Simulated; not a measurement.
# A series in volume per atom on YRh

Kohn-Sham gap and band edges on the k mesh of a periodic cell at fixed atoms; k points in fractions of the reciprocal cell vectors; the gap counts as zero where a band crosses the Fermi level or it is under half the smearing width; plane waves with PAW datasets, Gamma-centred k mesh. The results are calculated, by an electronic-structure code.

Cell of the first row (space group Pm-3m, No. 221):
```
YRh
1.0
      3.4054     0.0000     0.0000
      0.0000     3.4054     0.0000
      0.0000     0.0000     3.4054
Y Rh
1 1
Direct
  0.50000 0.50000 0.50000
  0.00000 0.00000 0.00000
```

Settings of every row: functional PBE; dispersion none; spin none; wave cutoff 420 eV; k mesh 14x14x14; occupations gaussian; smearing width 0.15 eV.

```csv
row,volume per atom (Å³),smearing entropy term (meV/atom)
1,19.746,-7.22
2,20.246,-7.5
3,20.755,-7.77
4,21.278,-8.01
5,21.803,?
```

Question: what smearing entropy term should row 5 give?

Worked fit of smearing entropy term. Take t = volume per atom − 21, in Å³. The shown rows have t = -1.254, -0.754, -0.245, 0.278. Their means are -0.49375 and -7.625 meV/atom; the sums about the means are S_tt = 1.303 and S_ty = -0.6736, whose ratio is the slope. Least squares give smearing entropy term = −7.88 − 0.5169 × t meV/atom. The rows lie off it by 0.01, -0.01, -0.02, 0.01. The withheld row has t = 0.803, so the fit gives −7.88 − 0.5169 × (0.803) = -8.30 meV/atom.

The calculation gave -8.23 meV/atom. The fit lies 0.07 meV/atom (6.9 % of the column's range) below it; its largest miss of a shown row is 0.02 meV/atom. This row lies beyond the range of the fit.

Cost: 5 timed runs behind this (PBE single point; inputs of 2 atoms) needed 3.1 to 3.3 s of wall time each (median 3.2 s), on one thread of Arm Neoverse V2. Launch command: `dft run input.yaml --threads 1 --pin off --max-ram 2048MiB --backend cpu --events-out ev --progress --plain --runs-dir out`. The hosts were shared, so the times are rough. The program was a development build.
